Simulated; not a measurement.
Input and output for LiC: DFT, LDA, PAW with the program's default frozen-core files, scalar-relativistic. This run: the undistorted cell.

The cell is entry 1521871 of the Crystallography Open Database, unrelaxed.

Command: `dft run input.yaml --threads 1 --pin off --max-ram 3072MiB --backend cpu --events-out ev --progress --plain --runs-dir out` It took 6.4 s on 1 thread of Arm Neoverse N1, on a shared host, peak memory 0.32 GiB.

```yaml
crystal:
  lattice:
    - [-1.826, 2.4156, 2.7172]
    - [1.826, -2.4156, 2.7172]
    - [1.826, 2.4156, -2.7172]
  atoms:
    - { symbol: Li, position: [0.736, 0.236, 0.5] }
    - { symbol: Li, position: [0.264, 0.764, 0.5] }
    - { symbol: C, position: [0.1269, 0.0, 0.1269] }
    - { symbol: C, position: [0.8731, 0.0, 0.8731] }
kpoints:
  mp_grid: { grid: [8, 8, 8] }
scf:
  occupations: { method: fermi_dirac, width: 0.05 }
hamiltonian:
  xc: lda
  pseudopotentials: { kind: paw }
output:
  forces: true
  stress: true
  eigenvalues: true
  populations: true
```

Output:

```
Engine: dft
Pseudopotentials: kind: paw
Pseudopotential: Li, paw, valence charge 3, recommended cutoff 420 eV (normal), Li.paw
Pseudopotential: C, paw, valence charge 4, recommended cutoff 420 eV (normal), C.paw
Functional definition: SPW92
  exchange = slater_x
  correlation = pw_c
Crystal: 4 atoms, lattice volume = 47.941 Å³
Basis set: ecut = 420 eV, 923 PW (Γ)
Bands: 11, of which v1, the nominal top of the filled ones, is band 7 counted from 1 (6 counted from 0)
Symmetry: 8 space group operations
Space group: Immm (ITA 71), of the structure as read, at distance tolerance 3.6e-5 Å
k-points: 95 of 512
Non-local potential: Li, projectors of the file, l = 0: 3, l = 1: 2, l = 2: 1
Non-local potential: C, projectors of the file, l = 0: 2, l = 1: 2, l = 2: 1
PAW form: soft (Blöchl's): semilocal exchange-correlation on the pseudo side does not see the compensation charge
PAW frozen core: C, regenerated for the run's functional, and the local potential with it (the file was generated under x = pbe(κ = 0.804, μ = 0.2195149727645171), c = pbe(β = 0.06672455060314922))
PAW one-centre angular grid: Li, 110 points (default); XC on 64 Gauss nodes
PAW one-centre angular grid: C, 110 points (default); XC on 64 Gauss nodes
Initial density: superposition of atomic densities (neutral atoms: chi_scale 0, normalization atom), corrected by the library's trained network
Initial wavefunctions: pseudopotential atomic-orbital guess
Functional: x = slater, c = lda
SCF iter   1: F=—  HF=-888.962670 eV  |F-HF|=—  |Δ(HF+E_count)|=         —  Δρ=7.05e-3  dr2=2.26e-2  ethr=1.77e-3  ⟨swp⟩=4.1  Hψ=5736  notcnv=0
preconditioner: auto → none  [insulator: Δε(μ)=3.340 eV  Ē_g=10.865 eV  σ=0.050 eV  W_gap=1.00  n_scr=12 (ndim 8)  ℏωp=17.0 eV  f_vac=0.013  D(μ)=0.00/eV (n_scr^D=0)  ε∞_Penn≈3.4]
SCF iter   2: F=—  HF=-888.948169 eV  |F-HF|=—  |Δ(HF+E_count)|=   1.45e-2  Δρ=2.89e-3  dr2=1.63e-3  ethr=1.61e-4  ⟨swp⟩=3.0  Hψ=2836  notcnv=0
SCF iter   3: F=—  HF=-888.946126 eV  |F-HF|=—  |Δ(HF+E_count)|=   2.04e-3  Δρ=8.46e-4  dr2=4.66e-4  ethr=1.17e-5  ⟨swp⟩=2.0  Hψ=1864  notcnv=0
SCF iter   4: F=—  HF=-888.945901 eV  |F-HF|=—  |Δ(HF+E_count)|=   2.25e-4  Δρ=1.42e-4  dr2=4.25e-6  ethr=3.33e-6  ⟨swp⟩=2.3  Hψ=1515  notcnv=0
SCF iter   5: F=—  HF=-888.945897 eV  |F-HF|=—  |Δ(HF+E_count)|=   3.34e-6  Δρ=1.28e-5  dr2=7.59e-8  ethr=3.03e-8  ⟨swp⟩=2.3  Hψ=1457  notcnv=0
SCF iter   6: F=-888.945897 eV  HF=-888.945897 eV  |F-HF|=2.60e-10  |Δ(HF+E_count)|=   4.83e-8  Δρ=1.43e-6  dr2=5.65e-10  ethr=5.42e-10  ⟨swp⟩=3.0  Hψ=4042  notcnv=0
SCF 1 converged in 6 iterations: F = -888.945897 eV  dr2 = 5.65e-10
  greatest PAW one-centre occupation: 1.000 electrons in one spin orbital (limit 2), on the Li atom at site 1 (counted from 0), in its partial waves of l = 0
SCF converged after 6 iterations
Free energy (F): -888.945897 eV
Harris-Foulkes:  -888.945897 eV  (|F-HF|=2.60e-10)
Internal energy: -888.945897 eV  (E = F + TS)
E sigma→0 (E₀):  -888.945897 eV
Fermi energy:    2.429390 eV
--- Per-component energies (eV) ---
  E_band       = -196.395837
  E_kinetic    = 218.349836
  E_local      = -544.486348  (includes V_loc(G=0)·N_el)
  E_nonlocal   = -7.129136
  E_hartree    = 159.045117
  E_xc         = -114.892358
  E_vxc        = -143.964438  (∫ρ·V_xc dr)
  E_paw        = -220.024578  (= ΣΔE_a)
  E_vpaw       = -37.256014  (= ΣTr[D̂ρ^β])
  E_aug_tail   = 0.000050  (compensation charges beyond the density's cutoff)
  E_ewald      = -379.934143
  E_core_change = 0.125665  (= ΣΔE_core)
  E_smearing   = -0.000000  (= −TS)
  E_closure    = -0.000000  (closes the sum)
  Σ components = -888.945897   (vs F -888.945897, Δ=0.00e0)
--- Forces (eV/Å), atoms counted from 1 ---
  atom   1  Li     0.00000000     0.00000000     0.02952021
  atom   2  Li    -0.00000000    -0.00000000    -0.02952021
  atom   3  C     -0.00000000     2.22505512     0.00000000
  atom   4  C      0.00000000    -2.22505512    -0.00000000
  max |Σ_I F_I| component: 4.44e-16 eV/Å
--- Stress (GPa, compression-positive) ---
       -3.894651       0.000000       0.000000
        0.000000       4.686455      -0.000000
        0.000000      -0.000000      -4.543084
  P = ⅓ Tr σ = -1.2504 GPa (-12.504 kbar)
--- Band table (eV; the first three rows and the last of 95) ---
  k-point 0: bands = ["-41.5544", "-41.5076", "-11.4212", "-1.2487", "-1.1883", "0.1467", "0.2818", "4.0733", "7.3670", "8.1295", "10.1625"]
  k-point 1: bands = ["-41.5529", "-41.5086", "-11.3790", "-1.7798", "-0.6815", "-0.0397", "0.1257", "4.4009", "6.7965", "8.3982", "9.9692"]
  k-point 2: bands = ["-41.5493", "-41.5111", "-11.2742", "-2.1791", "-0.7618", "-0.4195", "0.2040", "5.1655", "5.5359", "9.0619", "10.2831"]
  k-point 94: bands = ["-41.5363", "-41.5235", "-11.1308", "-2.9943", "-1.4981", "-0.5328", "-0.1643", "7.6260", "8.5140", "8.5958", "9.7755"]
--- Löwdin populations: 4 sites ---
  site symbol       q [e]
     0     Li      2.3201
     1     Li      2.3201
     2      C      4.6154
     3      C      4.6154
  spilling = 0.009214 (of n_electrons = 14.000000)
```

populations.tsv:

```
# site	symbol	l	j	q
# orbitals = lowdin
# n_electrons = 14.000000
# spilling = 0.009214
0	Li	0_1S	-	1.958858
0	Li	0_2S	-	0.361212
1	Li	0_1S	-	1.958858
1	Li	0_2S	-	0.361212
2	C	0_2S	-	1.284538
2	C	1_2P	-	3.330892
3	C	0_2S	-	1.284538
3	C	1_2P	-	3.330892
```

Next run (one bond, the shortest of the undistorted cell, set to 1.373 Å), as changes to the input before:

```diff
-    - { symbol: C, position: [0.1269, 0.0, 0.1269] }
-    - { symbol: C, position: [0.8731, 0.0, 0.8731] }
+    - { symbol: C, position: [0.142128, 0.0, 0.142128] }
+    - { symbol: C, position: [0.857872, 0.0, 0.857872] }
 kpoints:
```

Results part of the output:

```
SCF 1 converged in 6 iterations: F = -888.509037 eV  dr2 = 6.66e-10
  greatest PAW one-centre occupation: 1.000 electrons in one spin orbital (limit 2), on the Li atom at site 1 (counted from 0), in its partial waves of l = 0
SCF converged after 6 iterations
Free energy (F): -888.509037 eV
Harris-Foulkes:  -888.509037 eV  (|F-HF|=1.33e-10)
Internal energy: -888.509037 eV  (E = F + TS)
E sigma→0 (E₀):  -888.509037 eV
Fermi energy:    2.181397 eV
--- Per-component energies (eV) ---
  E_band       = -193.184049
  E_kinetic    = 211.023155
  E_local      = -509.357953  (includes V_loc(G=0)·N_el)
  E_nonlocal   = -9.175076
  E_hartree    = 146.051409
  E_xc         = -113.260066
  E_vxc        = -141.860023  (∫ρ·V_xc dr)
  E_paw        = -218.887342  (= ΣΔE_a)
  E_vpaw       = -35.917094  (= ΣTr[D̂ρ^β])
  E_aug_tail   = 0.000049  (compensation charges beyond the density's cutoff)
  E_ewald      = -395.028879
  E_core_change = 0.125665  (= ΣΔE_core)
  E_smearing   = -0.000000  (= −TS)
  E_closure    = -0.000000  (closes the sum)
  Σ components = -888.509037   (vs F -888.509037, Δ=0.00e0)
--- Forces (eV/Å), atoms counted from 1 ---
  atom   1  Li     0.00000000     0.00000000     0.12588915
  atom   2  Li    -0.00000000    -0.00000000    -0.12588915
  atom   3  C     -0.00000000    -6.81036013     0.00000000
  atom   4  C      0.00000000     6.81036013    -0.00000000
  max |Σ_I F_I| component: 0.00e0 eV/Å
--- Stress (GPa, compression-positive) ---
       -3.434638       0.000000       0.000000
        0.000000     -31.460588      -0.000000
        0.000000      -0.000000      -3.837516
  P = ⅓ Tr σ = -12.9109 GPa (-129.109 kbar)
--- Band table (eV; the first three rows and the last of 95) ---
  k-point 0: bands = ["-41.3883", "-41.3402", "-10.6611", "-1.7957", "-1.0368", "0.7757", "0.9204", "3.3734", "6.3356", "7.9751", "10.6629"]
  k-point 1: bands = ["-41.3867", "-41.3413", "-10.6077", "-2.1695", "-0.6297", "0.5292", "0.6537", "3.7246", "5.8984", "8.2927", "10.3388"]
  k-point 2: bands = ["-41.3830", "-41.3438", "-10.4737", "-2.6107", "-0.3920", "0.0728", "0.3629", "4.4632", "4.8622", "8.9868", "10.4362"]
  k-point 94: bands = ["-41.3697", "-41.3565", "-10.2737", "-3.4899", "-1.1539", "-0.2786", "-0.0652", "7.3290", "7.4377", "7.7909", "10.2602"]
--- Löwdin populations: 4 sites ---
  site symbol       q [e]
     0     Li      2.3127
     1     Li      2.3127
     2      C      4.6263
     3      C      4.6263
  spilling = 0.008715 (of n_electrons = 14.000000)
```

Next run (one bond, the shortest of the undistorted cell, set to 0.981 Å), as changes to the input before:

```diff
-    - { symbol: C, position: [0.142128, 0.0, 0.142128] }
-    - { symbol: C, position: [0.857872, 0.0, 0.857872] }
+    - { symbol: C, position: [0.10152, 0.0, 0.10152] }
+    - { symbol: C, position: [0.89848, 0.0, 0.89848] }
 kpoints:
```

Results part of the output:

```
SCF 1 converged in 6 iterations: F = -883.805124 eV  dr2 = 2.99e-9
  greatest PAW one-centre occupation: 1.000 electrons in one spin orbital (limit 2), on the Li atom at site 1 (counted from 0), in its partial waves of l = 0
SCF converged after 6 iterations
Free energy (F): -883.805124 eV
Harris-Foulkes:  -883.805124 eV  (|F-HF|=1.99e-9)
Internal energy: -883.805124 eV  (E = F + TS)
E sigma→0 (E₀):  -883.805124 eV
Fermi energy:    2.788164 eV
--- Per-component energies (eV) ---
  E_band       = -202.330834
  E_kinetic    = 236.839835
  E_local      = -631.045850  (includes V_loc(G=0)·N_el)
  E_nonlocal   = 2.897406
  E_hartree    = 189.553421
  E_xc         = -118.360817
  E_vxc        = -148.358329  (∫ρ·V_xc dr)
  E_paw        = -223.871029  (= ΣΔE_a)
  E_vpaw       = -41.771260  (= ΣTr[D̂ρ^β])
  E_aug_tail   = 0.000038  (compensation charges beyond the density's cutoff)
  E_ewald      = -339.943793
  E_core_change = 0.125665  (= ΣΔE_core)
  E_smearing   = -0.000000  (= −TS)
  E_closure    = -0.000000  (closes the sum)
  Σ components = -883.805124   (vs F -883.805124, Δ=0.00e0)
--- Forces (eV/Å), atoms counted from 1 ---
  atom   1  Li    -0.00000000     0.00000000    -0.01506762
  atom   2  Li     0.00000000    -0.00000000     0.01506762
  atom   3  C     -0.00000000    49.82171221     0.00000000
  atom   4  C      0.00000000   -49.82171221    -0.00000000
  max |Σ_I F_I| component: 7.11e-15 eV/Å
--- Stress (GPa, compression-positive) ---
       -5.639508       0.000000       0.000000
        0.000000     153.931859      -0.000000
        0.000000      -0.000000      -5.888611
  P = ⅓ Tr σ = 47.4679 GPa (474.679 kbar)
--- Band table (eV; the first three rows and the last of 95) ---
  k-point 0: bands = ["-41.9109", "-41.8657", "-12.2820", "-1.3251", "-1.2573", "-1.1608", "-0.2538", "5.2572", "8.4215", "9.2905", "9.4833"]
  k-point 1: bands = ["-41.9095", "-41.8667", "-12.2509", "-1.7066", "-1.3710", "-1.0409", "-0.0916", "5.5631", "8.2028", "8.7118", "9.4710"]
  k-point 2: bands = ["-41.9060", "-41.8691", "-12.1740", "-2.1558", "-1.6252", "-1.1371", "0.2161", "6.3571", "6.5134", "9.1939", "9.9883"]
  k-point 94: bands = ["-41.8936", "-41.8811", "-12.0842", "-2.4082", "-2.1187", "-1.7004", "0.0228", "7.1299", "9.3882", "10.7229", "11.0612"]
--- Löwdin populations: 4 sites ---
  site symbol       q [e]
     0     Li      2.3334
     1     Li      2.3334
     2      C      4.5909
     3      C      4.5909
  spilling = 0.010816 (of n_electrons = 14.000000)
```

Next run (one bond, the shortest of the undistorted cell, set to 0.920 Å), as changes to the input before:

```diff
-    - { symbol: C, position: [0.10152, 0.0, 0.10152] }
-    - { symbol: C, position: [0.89848, 0.0, 0.89848] }
+    - { symbol: C, position: [0.095175, 0.0, 0.095175] }
+    - { symbol: C, position: [0.904825, 0.0, 0.904825] }
 kpoints:
```

Command: `dft run input.yaml --threads 1 --pin off --max-ram 3072MiB --backend cpu --events-out ev --progress --plain --runs-dir out` It took 6.6 s on 1 thread of Arm Neoverse N1 (shared host), peak memory 0.32 GiB.

Results part of the output:

```
SCF 1 converged in 6 iterations: F = -880.024994 eV  dr2 = 1.10e-9
  greatest PAW one-centre occupation: 1.000 electrons in one spin orbital (limit 2), on the Li atom at site 1 (counted from 0), in its partial waves of l = 0
SCF converged after 6 iterations
Free energy (F): -880.024994 eV
Harris-Foulkes:  -880.024994 eV  (|F-HF|=2.90e-9)
Internal energy: -880.024994 eV  (E = F + TS)
E sigma→0 (E₀):  -880.024994 eV
Fermi energy:    2.878910 eV
--- Per-component energies (eV) ---
  E_band       = -203.687940
  E_kinetic    = 242.538001
  E_local      = -659.014554  (includes V_loc(G=0)·N_el)
  E_nonlocal   = 7.751180
  E_hartree    = 199.105871
  E_xc         = -119.249966
  E_vxc        = -149.458271  (∫ρ·V_xc dr)
  E_paw        = -225.514442  (= ΣΔE_a)
  E_vpaw       = -43.715738  (= ΣTr[D̂ρ^β])
  E_aug_tail   = 0.000038  (compensation charges beyond the density's cutoff)
  E_ewald      = -325.766786
  E_core_change = 0.125665  (= ΣΔE_core)
  E_smearing   = -0.000000  (= −TS)
  E_closure    = -0.000000  (closes the sum)
  Σ components = -880.024994   (vs F -880.024994, Δ=0.00e0)
--- Forces (eV/Å), atoms counted from 1 ---
  atom   1  Li    -0.00000000    -0.00000000    -0.01567614
  atom   2  Li     0.00000000     0.00000000     0.01567614
  atom   3  C     -0.00000000    74.79984043     0.00000000
  atom   4  C      0.00000000   -74.79984043    -0.00000000
  max |Σ_I F_I| component: 0.00e0 eV/Å
--- Stress (GPa, compression-positive) ---
       -6.206946       0.000000       0.000000
        0.000000     219.734521      -0.000000
        0.000000      -0.000000      -6.239990
  P = ⅓ Tr σ = 69.0959 GPa (690.959 kbar)
--- Band table (eV; the first three rows and the last of 95) ---
  k-point 0: bands = ["-42.0131", "-41.9683", "-12.2565", "-1.7245", "-1.6428", "-1.2792", "-0.0055", "5.5239", "8.4682", "9.1364", "10.0516"]
  k-point 1: bands = ["-42.0116", "-41.9693", "-12.2260", "-1.9908", "-1.8230", "-1.1211", "0.1045", "5.8223", "8.3815", "8.7310", "9.5663"]
  k-point 2: bands = ["-42.0082", "-41.9716", "-12.1506", "-2.4649", "-2.0467", "-1.0682", "0.3318", "6.6118", "6.6893", "9.1609", "9.9597"]
  k-point 94: bands = ["-41.9960", "-41.9835", "-12.0650", "-2.7476", "-2.1160", "-1.9044", "0.1196", "6.9930", "9.3729", "10.3039", "11.2761"]
--- Löwdin populations: 4 sites ---
  site symbol       q [e]
     0     Li      2.3379
     1     Li      2.3379
     2      C      4.5824
     3      C      4.5824
  spilling = 0.011383 (of n_electrons = 14.000000)
```

Next run (one bond, the shortest of the undistorted cell, set to 0.760 Å), as changes to the input before:

```diff
-    - { symbol: C, position: [0.095175, 0.0, 0.095175] }
-    - { symbol: C, position: [0.904825, 0.0, 0.904825] }
+    - { symbol: C, position: [0.078678, 0.0, 0.078678] }
+    - { symbol: C, position: [0.921322, 0.0, 0.921322] }
 kpoints:
   populations: true
+  write_density: true
+  write_potential: true
+  elf: true
+  volumetric_format: npy
```

Command: `dft run input.yaml --threads 1 --pin off --max-ram 3072MiB --backend cpu --events-out ev --progress --plain --runs-dir out` It took 11 s on 1 thread of Arm Neoverse N1, with other jobs on the host, peak memory 0.32 GiB.

Results part of the output:

```
SCF 1 converged in 10 iterations: F = -860.153440 eV  dr2 = 3.25e-10
  greatest PAW one-centre occupation: 1.000 electrons in one spin orbital (limit 2), on the Li atom at site 1 (counted from 0), in its partial waves of l = 0
SCF converged after 10 iterations
Free energy (F): -860.153440 eV
Harris-Foulkes:  -860.153440 eV  (|F-HF|=2.37e-10)
Internal energy: -860.153440 eV  (E = F + TS)
E sigma→0 (E₀):  -860.153440 eV
Fermi energy:    3.174433 eV
--- Per-component energies (eV) ---
  E_band       = -206.564872
  E_kinetic    = 258.406478
  E_local      = -742.826669  (includes V_loc(G=0)·N_el)
  E_nonlocal   = 26.405916
  E_hartree    = 227.069495
  E_xc         = -121.371763
  E_vxc        = -152.000908  (∫ρ·V_xc dr)
  E_paw        = -231.353353  (= ΣΔE_a)
  E_vpaw       = -50.688356  (= ΣTr[D̂ρ^β])
  E_aug_tail   = 0.000042  (compensation charges beyond the density's cutoff)
  E_ewald      = -276.609251
  E_core_change = 0.125665  (= ΣΔE_core)
  E_smearing   = -0.000000  (= −TS)
  E_closure    = -0.000000  (closes the sum)
  Σ components = -860.153440   (vs F -860.153440, Δ=0.00e0)
--- Forces (eV/Å), atoms counted from 1 ---
  atom   1  Li    -0.00000000    -0.00000000    -0.05112315
  atom   2  Li     0.00000000     0.00000000     0.05112315
  atom   3  C     -0.00000000   188.72457691     0.00000000
  atom   4  C      0.00000000  -188.72457691    -0.00000000
  max |Σ_I F_I| component: 1.11e-16 eV/Å
--- Stress (GPa, compression-positive) ---
       -7.357044       0.000000       0.000000
        0.000000     468.906309      -0.000000
        0.000000      -0.000000      -6.843731
  P = ⅓ Tr σ = 151.5685 GPa (1515.685 kbar)
--- Band table (eV; the first three rows and the last of 95) ---
  k-point 0: bands = ["-42.2800", "-42.2362", "-11.3160", "-3.4171", "-3.3869", "-0.6996", "0.5030", "6.0930", "8.4339", "9.1333", "10.4641"]
  k-point 1: bands = ["-42.2786", "-42.2372", "-11.2799", "-3.5436", "-3.4783", "-0.6915", "0.6347", "6.3605", "8.5155", "8.7086", "10.1489"]
  k-point 2: bands = ["-42.2753", "-42.2394", "-11.1901", "-3.8840", "-3.6229", "-0.6594", "0.8969", "7.0340", "7.0938", "8.9064", "9.9252"]
  k-point 94: bands = ["-42.2634", "-42.2510", "-11.0880", "-4.0927", "-3.6893", "-1.4516", "0.7680", "6.8200", "9.0984", "9.4285", "10.5307"]
--- Löwdin populations: 4 sites ---
  site symbol       q [e]
     0     Li      2.3630
     1     Li      2.3630
     2      C      4.5409
     3      C      4.5409
  spilling = 0.013729 (of n_electrons = 14.000000)
```

Next run (one bond, the shortest of the undistorted cell, set to 0.760 Å, ecut 600), as changes to the input before:

```diff
   eigenvalues: true
-  populations: true
-  write_density: true
-  write_potential: true
-  elf: true
-  volumetric_format: npy
+basis:
+  ecutwfc: 600
```

Results part of the output:

```
SCF 1 converged in 10 iterations: F = -860.187402 eV  dr2 = 3.29e-10
  greatest PAW one-centre occupation: 1.000 electrons in one spin orbital (limit 2), on the Li atom at site 1 (counted from 0), in its partial waves of l = 0
SCF converged after 10 iterations
Free energy (F): -860.187402 eV
Harris-Foulkes:  -860.187402 eV  (|F-HF|=2.43e-10)
Internal energy: -860.187402 eV  (E = F + TS)
E sigma→0 (E₀):  -860.187402 eV
Fermi energy:    3.176512 eV
--- Per-component energies (eV) ---
  E_band       = -206.543136
  E_kinetic    = 258.455794
  E_local      = -742.967791  (includes V_loc(G=0)·N_el)
  E_nonlocal   = 26.414539
  E_hartree    = 227.141377
  E_xc         = -121.378669
  E_vxc        = -152.011388  (∫ρ·V_xc dr)
  E_paw        = -231.368989  (= ΣΔE_a)
  E_vpaw       = -50.716591  (= ΣTr[D̂ρ^β])
  E_aug_tail   = -0.000078  (compensation charges beyond the density's cutoff)
  E_ewald      = -276.609251
  E_core_change = 0.125665  (= ΣΔE_core)
  E_smearing   = -0.000000  (= −TS)
  E_closure    = 0.000000  (closes the sum)
  Σ components = -860.187402   (vs F -860.187402, Δ=0.00e0)
--- Forces (eV/Å), atoms counted from 1 ---
  atom   1  Li    -0.00000000    -0.00000000    -0.05151769
  atom   2  Li     0.00000000     0.00000000     0.05151769
  atom   3  C     -0.00000000   188.53471381     0.00000000
  atom   4  C      0.00000000  -188.53471381    -0.00000000
  max |Σ_I F_I| component: 6.94e-18 eV/Å
--- Stress (GPa, compression-positive) ---
       -7.349921       0.000000       0.000000
        0.000000     468.432321      -0.000000
        0.000000      -0.000000      -6.838697
  P = ⅓ Tr σ = 151.4146 GPa (1514.146 kbar)
--- Band table (eV; the first three rows and the last of 95) ---
  k-point 0: bands = ["-42.2815", "-42.2377", "-11.3052", "-3.4164", "-3.3865", "-0.6946", "0.4975", "6.0926", "8.4350", "9.1332", "10.4638"]
  k-point 1: bands = ["-42.2801", "-42.2386", "-11.2690", "-3.5430", "-3.4780", "-0.6887", "0.6312", "6.3600", "8.5158", "8.7082", "10.1483"]
  k-point 2: bands = ["-42.2768", "-42.2409", "-11.1790", "-3.8827", "-3.6217", "-0.6601", "0.8970", "7.0335", "7.0934", "8.9061", "9.9236"]
  k-point 94: bands = ["-42.2649", "-42.2525", "-11.0766", "-4.0925", "-3.6886", "-1.4558", "0.7716", "6.8213", "9.0966", "9.4289", "10.5297"]
```

The PAW files were made under PBE.
